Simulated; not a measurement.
The system is LaN.

```
La N
1.0
     4.45848    0.00000    0.00000
     0.00000    4.45848    0.00000
     0.00000    0.00000    3.75611
La N
2 2
Direct
  0.00000 0.50000 0.73851
  0.50000 0.00000 0.26149
  0.00000 0.00000 0.00000
  0.50000 0.50000 0.00000
```

The cell comes from a database or a generator and needn't be the stable form of this composition.

Base run:

```yaml
Program: an electronic-structure code
Functional: PBEsol
Potentials_or_basis: all-electron LAPW, scalar-relativistic
Cutoff: 232 eV (chosen from the basis error)
Basis_error_allowed: 0.002 eV/atom
k_mesh: 6 × 6 × 7
Occupations: fermi-dirac, width 0.05 eV
Spin: no spin polarisation
Hubbard_terms: La f U = 6 eV
```

Its results: band gap on the k mesh 1.31 eV, indirect (least direct gap 1.52 eV); pressure -0.8 GPa; largest force 0.049 eV/Å.

**Question.** After a change of settings the same cell gave: band gap on the k mesh 1.39 eV, indirect (least direct gap 1.62 eV); pressure -1.8 GPa; largest force 0.094 eV/Å. Which change was it?
A. hubbard terms from La f U = 6 eV to La f U = 4 eV
B. hubbard terms from La f U = 6 eV to La f U = 2 eV
C. hubbard terms from La f U = 6 eV to none

**Answer.** A.

Caveats: U is the effective U less J, on atomic orbitals that reach past the spheres; spin-orbit coupling is left out, which moves the levels of the heavy elements; an odd mesh through Γ misses points on the zone boundary, where band edges often lie; the density of states is complete only up to the lowest level of the last band computed.

Cost: 5 timed runs behind this (inputs of 4 atoms) took 11 to 15 s of wall time each (median 14 s), on 4 threads of Intel Xeon Platinum 8259CL (Skylake/Cascade Lake). Launch command: `dft run input.yaml --threads 4 --pin off --max-ram 12288MiB --backend cpu --events-out ev --progress --plain --runs-dir out`. The hosts were shared, and the program was a development build.
